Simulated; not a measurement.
SrMn2As2

Method: r²SCAN, scalar-relativistic; collinear spin; PAW, 500 eV, Γ-centred 8×8×4 mesh, 0.05 eV Gaussian smearing. The datasets are the program's generated set soft_2.

```
CELL_PARAMETERS angstrom
4.29344 0.00000 0.00000
-2.14672 3.71822 0.00000
0.00000 0.00000 7.27479
ATOMIC_POSITIONS crystal
As 0.66667 0.33333 0.72917
As 0.33333 0.66667 0.27083
Mn 0.66667 0.33333 0.38335
Mn 0.33333 0.66667 0.61665
Sr 0.00000 0.00000 0.00000
```

The chain of runs began from a structure of the Materials Project database, expanded in volume; all values here are this work's own. Such entries can be computed or ordered models and not known phases.

Magnetic state: antiferromagnetic, site spin moments Mn 4.07, -4.07 μB.

Cell and atoms are those of this level's equilibrium.

Path: Γ–M–K–Γ–A–L–H–A | L–M | H–K, with Γ = (0.000, 0.000, 0.000), M = (0.500, 0.000, 0.000), K = (0.333, 0.333, 0.000), A = (0.000, 0.000, 0.500), L = (0.500, 0.000, 0.500), H = (0.333, 0.333, 0.500) in reciprocal vectors of the calculation's cell.

**Question.** Is it a metal or an insulator, and if it has a gap, where are the band edges on this path?

**Answer.** An insulator with a gap of 0.41 eV on the path, the valence band topping at Γ and the conduction band bottoming at M; the smallest direct gap is 1.36 eV.

Bands as a text map, energy in eV from the Fermi level (dashes), each leg drawn with the same width, + spin up, o spin down, # both:
```
  4.86 |   ####    # #### ##     #   # ######## #  # #  # ###   ##     # ##
  4.57 |  ###  ########  # #  ###     ####      ### # ##       #  ###   ###
  4.29 |####        ##### ####     #####       #     #  ##    #      ######
  4.00 |  #   ######### ## ##     #  ###     ##      # ##   ##  ###    ####
  3.71 | ##  #      #  # ####    #####  ##########    ######  ##     ###   
  3.43 |##  #      #      # #####     #######    #######  ####     ##      
  3.14 | ###     ##     #  ##    #####         ##   ## ###                 
  2.86 |##   ####        ########     ###     #                ####        
  2.57 | ####             # #    ####### #####          #######            
  2.29 |   ##           ## #    ##   #  ######      ##### ####             
  2.00 |### ############  ######      ###     ######  ##      #############
  1.71 | # ################ #            #   #########         ############
  1.43 |# ################## #######################################   ####
  1.14 |##       ##### #    #####    ####       #########   ####   #####   
  0.86 |  #         ####   #            ##############    ##       ########
  0.57 |   #      ##    ###                                 ##             
  0.29 |    ######                                            #####        
  0.00 |-------------------------------------------------------------------
 -0.29 |##                  #########                    #                 
 -0.57 | ##                ##        ##                 #                  
 -0.86 |   #              #            #               #                   
 -1.14 |#####              #####      # #             ##                   
 -1.43 |  # ##           ###    #      # ####             ####             
 -1.71 |     #####      #        ##     #########  ####   #########        
 -2.00 |   #  #######  ####        #####      ## ## # ####     ########    
 -2.29 |########  ######   ##############       #### #####       ##########
 -2.57 |  #  #  #####  # ###          #  ############# #  #######  #####   
 -2.86 |   #  ############             #   ####     #     #########      ##
        Γ      M      K      Γ      A      L      H      AL       MH      K
```

The run wasn't fully tested for a lower electronic state. Site moments are of spin, integrated over atomic spheres.

Timing: the run behind this (5 atoms in its input, 3 SCF iterations) took 3.1 min (wall time) on 4 threads of Arm Neoverse V1, with a peak memory of 1.5 GiB. Command: `dft run input.yaml --threads 4 --pin off --max-ram 7168MiB --backend cpu --events-out ev --progress --plain --runs-dir out`. The host was shared, and the program was a development build.
